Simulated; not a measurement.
**Compressing CuCl: a fit and a missing row**

CuCl, F-43m, a = 5.424 Å. The program: PBE, PAW, 420 eV, Γ-centred 12×12×12 mesh on 2 atoms, Gaussian smearing 0.02 eV; no spin polarisation. Shape and atoms are relaxed at each volume; pressure is positive in compression.

| V (Å³/atom) | P (GPa) |
| --- | --- |
| 17.558 | 8.62 |
| 18.156 | ? |
| 18.755 | 3.52 |
| 19.353 | 1.59 |
| 19.952 | -0.01 |
| 20.551 | -1.34 |
| 21.149 | -2.45 |
| 21.947 | -3.64 |

Q: Take V0 = 19.952 Å³/atom, count pressures from its P0 = -0.01 GPa, fit the third-order Birch–Murnaghan form to the other rows, and predict the missing pressure.

A: With the Eulerian strain f = ½[(V0/V)^(2/3) − 1] and y = (P − P0)/[3f(1 + 2f)^(5/2)], the form is the line y = B0 + 1.5 B0 (B0′ − 4) f. Rows (f, y): 0.04447, 52.3; 0.02105, 50.4; 0.01026, 49.4; -0.00976, 47.7; -0.01905, 47.0; -0.03078, 46.1. Means f = 0.002698, y = 48.817; Σ(Δf)² = 0.003888, ΣΔfΔy = 0.3233; the slope is their ratio. y = 48.59 + 83.17 f GPa, so B0 = 48.6 GPa and B0′ = 4 + 2 × (83.17)/(3 × 48.59) = 5.14. At V = 18.156, f = 0.03245, y = 51.29 and P = 5.83 GPa. The run gave 5.83 GPa, the same to the digits shown.

Wall times with 2 atoms in the input, where recorded: PBE fixed-volume relaxation (7 runs), 27 to 32 s each; PBE cell relaxation, 95 s. They ran on one thread of Arm Neoverse V1. Each time covers all that its run computed. The hosts were shared with other jobs. The program was a development build.
